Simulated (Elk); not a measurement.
## Compton profiles of Na2S (Fm-3m)

```yaml
crystal:
  lattice:
    - [0.00000, 3.27350, 3.27350]
    - [3.27350, 0.00000, 3.27350]
    - [3.27350, 3.27350, 0.00000]
  atoms:
    - { symbol: Na, position: [0.25000, 0.25000, 0.25000] }
    - { symbol: Na, position: [0.75000, 0.75000, 0.75000] }
    - { symbol: S, position: [0.00000, 0.00000, 0.00000] }
```

Conventional cell: a = 6.547 Å, b = 6.547 Å, c = 6.547 Å, α = 90.00°, β = 90.00°, γ = 90.00°. Na (atom 1) is surrounded by 4 S at 2.83 Å. S (atom 3) has 8 Na at 2.83 Å as nearest neighbours.

Unless marked otherwise, the numbers come from LDA, all-electron APW+lo in Elk 11.2.3 with local patches, scalar-relativistic. k mesh 6×6×6, Fermi-Dirac smearing of 0.027 eV, RKmax 7.5. Cell and positions are as listed in the database, not relaxed.

The momentum density of the 24 electrons in bands (cores left out) is summed up to 8 bohr⁻¹ and integrated over planes: J(p) = ∬ ρ(p) d²p⊥, in electrons a cell per bohr⁻¹, impulse approximation, no correlation correction.

(1) What are the directional profiles (Cartesian directions)?

(2) How many electrons have |p| along the first direction under 4 bohr⁻¹, and how large is the anisotropy?

## Answers

(1) 

```
p (bohr⁻¹)  J[100]  J[110]  J[111]
      0.00   9.636   9.627   9.712
      0.25   9.280   9.264   9.218
      0.50   7.779   7.767   7.745
      0.75   5.731   5.850   5.799
      1.00   4.223   4.167   4.280
      1.25   3.200   3.202   3.192
      1.50   2.477   2.479   2.434
      1.75   1.938   1.935   1.916
      2.00   1.532   1.531   1.527
      2.25   1.213   1.210   1.218
      2.50   0.958   0.958   0.961
      2.75   0.759   0.760   0.766
      3.00   0.605   0.604   0.607
      3.25   0.485   0.484   0.478
      3.50   0.390   0.390   0.384
      3.75   0.314   0.313   0.313
      4.00   0.253   0.253   0.259
```

(2) Twice the area under J[100] is 22.91 (the cutoff trims the planes, and the coarse grid in p adds an error of a per cent or so) of 24; the rest lies at higher momentum, in the tails that orthogonality to the cores and any tightly bound shells give, or beyond the cutoff. Against J[100], the largest difference is J[110] − J[100] near p = 0.75, 0.119, or 1.2 % of J(0).

Caveats: this read-out of Elk was held against a second program or published values on a few crystals only; momentum cutoff trims the tails of tight shells.

Run time: the Elk run behind this (3 atoms in its input, one SCF iteration) took 93 s on 2 threads of Arm Neoverse N1. Launch command: `OMP_NUM_THREADS=2 elk`. The host was shared with other jobs.
